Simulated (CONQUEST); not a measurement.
**ZnS under changes of volume**

One of the cells (19.727 Å³/atom); the others are scaled copies at fixed shape and fractional positions:

```
Zn S
1.0
     3.82121    0.00000    0.00000
     0.00000    3.82121    0.00000
     0.00000    0.00000    5.40400
Zn S
2 2
Direct
  0.00000 0.50000 0.25000
  0.50000 0.00000 0.75000
  0.00000 0.00000 0.00000
  0.50000 0.50000 0.50000
```

* Program: CONQUEST 1.3
* Functional: PBE
* Potentials or basis: PseudoDojo NC PBE, DZ, grid of 36 × 36 × 60 points
* k mesh: 7 × 7 × 5
* Occupations: fermi-dirac, width 0.05 eV
* Spin: no spin polarisation

| volume (Å³/atom) | energy over the lowest point (meV/atom) | pressure (GPa) | gap on the mesh (eV) |
| --- | --- | --- | --- |
| 18.543 | ? | ? | ? |
| 18.938 | 70.02 | 10.4 | 2.33 |
| 19.332 | 46.90 | 8.4 | 2.21 |
| 19.727 | 28.63 | 6.6 | 2.09 |
| 20.121 | 14.85 | 4.7 | 1.97 |
| 20.516 | 5.61 | 3.0 | 1.86 |
| 20.910 | 0.00 | 1.7 | 1.75 |

Question: What does the run at 18.543 Å³/atom give?

Answer: Energy over the lowest point 97.74 meV/atom; pressure 12.1 GPa; gap on the mesh 2.46 eV.

Worked out: A Birch-Murnaghan fit of order 3 (a polynomial in V^(-2/3)) to the other rows has its minimum at 21.32 Å³/atom, just outside them, with B0 = V·E''(V) = 74 GPa and B' = 3.1. It gives 98.58 meV/atom at 18.543 Å³/atom, against the run's 97.74, and -dE/dV = 12.7 GPa, against 12.1. A straight line through the other rows of the gap, of slope -5.87 eV per unit of ln V, extrapolates to 2.45 eV, against the run's 2.46.

Energies are extrapolated to zero smearing.

Caveats: the atomic basis is small; an odd mesh through Γ misses points on the zone boundary, where band edges often lie; the basis of atomic orbitals isn't converged, which shifts pressures, moduli and gaps; the run breaks the cell's symmetry a little (some runs).

Cost: 7 timed runs behind this (PBE equation of state) took 18 to 26 s of wall time each (median 20 s), on one thread of Intel Xeon 6975P-C (Granite Rapids). Launch command: `Conquest`. The hosts were shared, so the times are rough.
